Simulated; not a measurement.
**Point defect: N on an O site in WO3**

Level of theory: DFT PBE, scalar-relativistic, plane waves, PAW. (420 eV cutoff, 2×2×2 k-mesh, Gaussian smearing of 0.01 eV, collinear spin)

Host crystal, relaxed:

```
CELL_PARAMETERS angstrom
5.34308 0.00000 0.00000
0.00000 5.34308 0.00000
0.00000 0.00000 4.01369
ATOMIC_POSITIONS crystal
W 0.50000 0.00000 0.93145
W 0.00000 0.50000 0.06855
O 0.50000 0.00000 0.49499
O 0.00000 0.50000 0.50501
O 0.25000 0.25000 0.00000
O 0.25000 0.75000 0.00000
O 0.75000 0.75000 0.00000
O 0.75000 0.25000 0.00000
```

Supercell of 32 atoms, rows in host cell vectors: 0 0 2; 1 1 1; -1 1 1. Atoms relax at the host's cell from a start displaced at random by 0.05 Å near the defect, so other minima may exist. The cell is small, so energies carry finite-size errors of tenths of an eV. The host's Kohn–Sham gap is 0.62 eV. Atoms are taken from and returned to the elements' standard states.

Spin-orbit coupling is left out, which matters for the bands and energies of heavy elements.

Defect: N on an O site set at (0.500, 0.000, 0.495) of the host cell. Before relaxation its nearest neighbours are 1 W at 1.75 Å.

```json
{"charge": "0", "E_f at the valence band top (eV)": "4.69", "moment (μB)": "1.00", "largest move (Å)": "0.26", "atoms near the site": "1 W at 1.82 Å, 1 W at 2.20 Å"}
```

Time and hardware: 5 of the runs behind this took 3.5 s to 6.1 min of wall time each (median 4.5 s), on 1 to 4 threads of Intel Xeon Platinum 8488C (Sapphire Rapids), where recorded. For example: PBE single point, 4.5 s on 4 threads; PBE relaxation, 6.1 min on 4 threads. Each time covers all that its run computed. Some machines were shared with other jobs. The program was a development build.
